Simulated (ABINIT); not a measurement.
# HgSe (F-43m) in ABINIT: a series of runs, part 2 of 2

ABINIT 10.8.3 (patched build).

### Step 5. Single point, LDA (cell relaxed)

run.abi

```
# Pseudopotentials
pp_dirpath "./"
pseudos "Hg_sc.hgh, Se.hgh"

# Structure
acell 8.1116265183 8.1116265183 8.1116265183
rprim
     0.0000000000     0.7071067812     0.7071067812
     0.7071067812     0.0000000000     0.7071067812
     0.7071067812     0.7071067812     0.0000000000
ntypat 2
znucl 80 34
natom 2
typat 1 2
xred
     0.0000000000     0.0000000000     0.0000000000
     0.7500000000     0.7500000000     0.7500000000
chkprim 0
chksymtnons 0
tolsym 1.0e-6

# Plane-wave basis
ecut 23.0

# k points
kptopt 1
ngkpt 6 6 6
nshiftk 1
shiftk 0.0 0.0 0.0

# Exchange and correlation
ixc 7

# Bands and occupations
nband 13
occopt 3
tsmear 0.05 eV

# SCF cycle
nstep 100
tolvrs 1.0e-10

# Output
iomode 3
prtwf 0
prtden 0
prteig 0
prtebands 0
```

Potentials or basis: HGH LDA semicore.

Command:

```sh
abinit run.abi > log 2>&1
```

run.abo:

```text
.Version 10.8.3 of ABINIT
 Symmetries : space group F-4 3 m (#216); Bravais cF (face-center cubic)
================================================================================
 Values of the parameters that define the memory need of the present run
     intxc =       0    ionmov =       0      iscf =       7    lmnmax =       6
     lnmax =       6     mgfft =      36  mpssoang =       3    mqgrid =    3001
     natom =       2  nloc_mem =       1    nspden =       1   nspinor =       1
    nsppol =       1      nsym =      24    n1xccc =       0    ntypat =       2
    occopt =       3   xclevel =       1
       mpw =        2006          nfft =       46656          nkpt =          16
================================================================================
================================================================================

--------------------------------------------------------------------------------
------------- Echo of variables that govern the present computation ------------
--------------------------------------------------------------------------------
 -outvars: echo values of preprocessed input variables --------
            acell      8.1116265183E+00  8.1116265183E+00  8.1116265183E+00 Bohr
              amu      2.00590000E+02  7.89600000E+01
          chkprim           0
      chksymtnons           0
             ecut      2.30000000E+01 Hartree
              ixc           7
         kptrlatt        6    0    0      0    6    0      0    0    6
          kptrlen      4.86697591E+01
            natom           2
            nband          13
            ngfft          36      36      36
             nkpt          16
            nstep         100
             nsym          24
           ntypat           2
           occopt           3
           prtden           0
        prtebands           0
           prteig           0
            prtwf           0
            rprim      0.0000000000E+00  7.0710678120E-01  7.0710678120E-01
                       7.0710678120E-01  0.0000000000E+00  7.0710678120E-01
                       7.0710678120E-01  7.0710678120E-01  0.0000000000E+00
          spgroup         216
           tolsym      1.00000000E-06
           tolvrs      1.00000000E-10
           tsmear      1.83746611E-03 Hartree
            typat      1  2
           xangst      0.0000000000E+00  0.0000000000E+00  0.0000000000E+00
                       4.5528709470E+00  4.5528709470E+00  4.5528709470E+00
            xcart      0.0000000000E+00  0.0000000000E+00  0.0000000000E+00
                       8.6036791765E+00  8.6036791765E+00  8.6036791765E+00
             xred      0.0000000000E+00  0.0000000000E+00  0.0000000000E+00
                       7.5000000000E-01  7.5000000000E-01  7.5000000000E-01
            znucl       80.00000   34.00000

================================================================================

 chkinp: Checking input parameters for consistency.

================================================================================
== DATASET  1 ==================================================================

--- !DatasetInfo
iteration_state: {dtset: 1, }
dimensions: {natom: 2, nkpt: 16, mband: 13, nsppol: 1, nspinor: 1, nspden: 1, mpw: 2006, }
cutoff_energies: {ecut:  23.0, pawecutdg:  -1.0, }
electrons: {nelect:   1.80000000E+01, charge:   0.00000000E+00, occopt:   3.00000000E+00, tsmear:   1.83746611E-03, }
meta: {optdriver: 0, ionmov: 0, optcell: 0, iscf: 7, paral_kgb: 0, }
...

 Exchange-correlation functional for the present dataset will be:
  LDA: Perdew-Wang 92 LSD fit to Ceperley-Alder data - ixc=7
  J.P.Perdew and Y.Wang, PRB 45, 13244 (1992)

 Real(R)+Recip(G) space primitive vectors, cartesian coordinates (Bohr,Bohr^-1):
[... 58 lines left out ...]

--- !ResultsGS
iteration_state: {dtset: 1, }
comment   : Summary of ground state results
lattice_vectors:
- [  0.0000000,   5.7357861,   5.7357861, ]
- [  5.7357861,   0.0000000,   5.7357861, ]
- [  5.7357861,   5.7357861,   0.0000000, ]
lattice_lengths: [   8.11163,    8.11163,    8.11163, ]
lattice_angles: [ 60.000,  60.000,  60.000, ] # degrees, (23, 13, 12)
lattice_volume:   3.7740604E+02
convergence: {deltae: -2.068E-12, res2:  2.509E-12, residm:  7.908E-10, diffor: null, }
etotal    :  -5.06881020E+01
entropy   :   0.00000000E+00
fermie    :   1.27531622E-01
cartesian_stress_tensor: # hartree/bohr^3
- [  6.94690879E-05,   0.00000000E+00,   0.00000000E+00, ]
- [  0.00000000E+00,   6.94690879E-05,   0.00000000E+00, ]
- [  0.00000000E+00,   0.00000000E+00,   6.94690879E-05, ]
pressure_GPa:  -2.0439E+00
xred      :
- [  0.0000E+00,   0.0000E+00,   0.0000E+00, Hg]
- [  7.5000E-01,   7.5000E-01,   7.5000E-01, Se]
cartesian_forces: # hartree/bohr
- [ -0.00000000E+00,  -0.00000000E+00,  -0.00000000E+00, ]
- [ -0.00000000E+00,  -0.00000000E+00,  -0.00000000E+00, ]
force_length_stats: {min:   0.00000000E+00, max:   0.00000000E+00, mean:   0.00000000E+00, }
...

 Integrated electronic density in atomic spheres:
 ------------------------------------------------
 Atom  Sphere_radius  Integrated_density
    1        2.00000          8.54349184
    2        2.00000          3.21396278
================================================================================

 ----iterations are completed or convergence reached----

 Mean square residual over all n,k,spin=   40.821E-13; max=  79.084E-11
 reduced coordinates (array xred) for    2 atoms
       0.000000000000      0.000000000000      0.000000000000
       0.750000000000      0.750000000000      0.750000000000
 rms dE/dt=  0.0000E+00; max dE/dt=  0.0000E+00; dE/dt below (all hartree)
    1       0.000000000000      0.000000000000      0.000000000000
    2       0.000000000000      0.000000000000      0.000000000000

 cartesian coordinates (angstrom) at end:
    1      0.00000000000000     0.00000000000000     0.00000000000000
    2      4.55287094702387     4.55287094702387     4.55287094702387

 cartesian forces (hartree/bohr) at end:
    1     -0.00000000000000    -0.00000000000000    -0.00000000000000
    2     -0.00000000000000    -0.00000000000000    -0.00000000000000
 frms,max,avg= 0.0000000E+00 0.0000000E+00   0.000E+00  0.000E+00  0.000E+00 h/b

 cartesian forces (eV/Angstrom) at end:
    1     -0.00000000000000    -0.00000000000000    -0.00000000000000
    2     -0.00000000000000    -0.00000000000000    -0.00000000000000
 frms,max,avg= 0.0000000E+00 0.0000000E+00   0.000E+00  0.000E+00  0.000E+00 e/A
 length scales=  8.111626518300  8.111626518300  8.111626518300 bohr
              =  4.292487893929  4.292487893929  4.292487893929 angstroms
 Fermi (or HOMO) energy (hartree) =   0.12753   Average Vxc (hartree)=  -0.33986
 Eigenvalues (hartree) for nkpt=  16  k points:
 kpt#   1, nband= 13, wtk=  0.00463, kpt=  0.0000  0.0000  0.0000 (reduced coord)
  -0.37355   -0.14037   -0.14037   -0.14037   -0.11235   -0.11235    0.08314    0.12617
   0.12617    0.12617    0.32186    0.32186    0.32186
      occupation numbers for kpt#   1
   2.00000    2.00000    2.00000    2.00000    2.00000    2.00000    2.00000    1.35346
   1.35346    1.35346    0.00000    0.00000    0.00000
 prteigrs : prtvol=0 or 1, do not print more k-points.

--- !EnergyTerms
iteration_state     : {dtset: 1, }
comment             : Components of total free energy in Hartree
kinetic             :  3.10682378445349E+01
hartree             :  1.23095869073911E+01
xc                  : -7.92479381222528E+00
Ewald energy        : -4.10037061061858E+01
psp_core            :  1.93295948818834E+00
local_psp           : -3.96412760347709E+01
non_local_psp       : -7.42907438238337E+00
internal            : -5.06880660954510E+01
'-kT*entropy'       : -3.59169667718560E-05
total_energy        : -5.06881020124178E+01
total_energy_eV     : -1.37929352193559E+03
band_energy         : -1.75437141645680E+00
...

 Cartesian components of stress tensor (hartree/bohr^3)
  sigma(1 1)=  6.94690879E-05  sigma(3 2)=  0.00000000E+00
  sigma(2 2)=  6.94690879E-05  sigma(3 1)=  0.00000000E+00
  sigma(3 3)=  6.94690879E-05  sigma(2 1)=  0.00000000E+00

-Cartesian components of stress tensor (GPa)         [Pressure= -2.0439E+00 GPa]
- sigma(1 1)=  2.04385113E+00  sigma(3 2)=  0.00000000E+00
- sigma(2 2)=  2.04385113E+00  sigma(3 1)=  0.00000000E+00
- sigma(3 3)=  2.04385113E+00  sigma(2 1)=  0.00000000E+00

== END DATASET(S) ==============================================================
================================================================================

 -outvars: echo values of variables after computation  --------
            acell      8.1116265183E+00  8.1116265183E+00  8.1116265183E+00 Bohr
           etotal     -5.0688102012E+01
            fcart     -0.0000000000E+00 -0.0000000000E+00 -0.0000000000E+00
                      -0.0000000000E+00 -0.0000000000E+00 -0.0000000000E+00
            rprim      0.0000000000E+00  7.0710678120E-01  7.0710678120E-01
                       7.0710678120E-01  0.0000000000E+00  7.0710678120E-01
                       7.0710678120E-01  7.0710678120E-01  0.0000000000E+00
           strten      6.9469087887E-05  6.9469087887E-05  6.9469087887E-05
                       0.0000000000E+00  0.0000000000E+00  0.0000000000E+00
           xangst      0.0000000000E+00  0.0000000000E+00  0.0000000000E+00
                       4.5528709470E+00  4.5528709470E+00  4.5528709470E+00
             xred      0.0000000000E+00  0.0000000000E+00  0.0000000000E+00
                       7.5000000000E-01  7.5000000000E-01  7.5000000000E-01
 Calculation completed.
```

Hardware: 1 thread of Intel Xeon Platinum 8488C (Sapphire Rapids), shared host.

Results:

| Property | Result |
| --- | --- |
| Free energy | -1379.2935 eV |
| Band gap on the k mesh | none (metal or under the smearing width) |
| Valence electrons inside the program's atomic spheres | Hg 8.54; Se 3.21 |

Caveat: the cutoff is too short for stress, so the log's stress isn't used; HGH potentials are hard and often keep d shells in the core, so these values are rough. The run has no spin-orbit coupling, so splittings on Hg are missing.
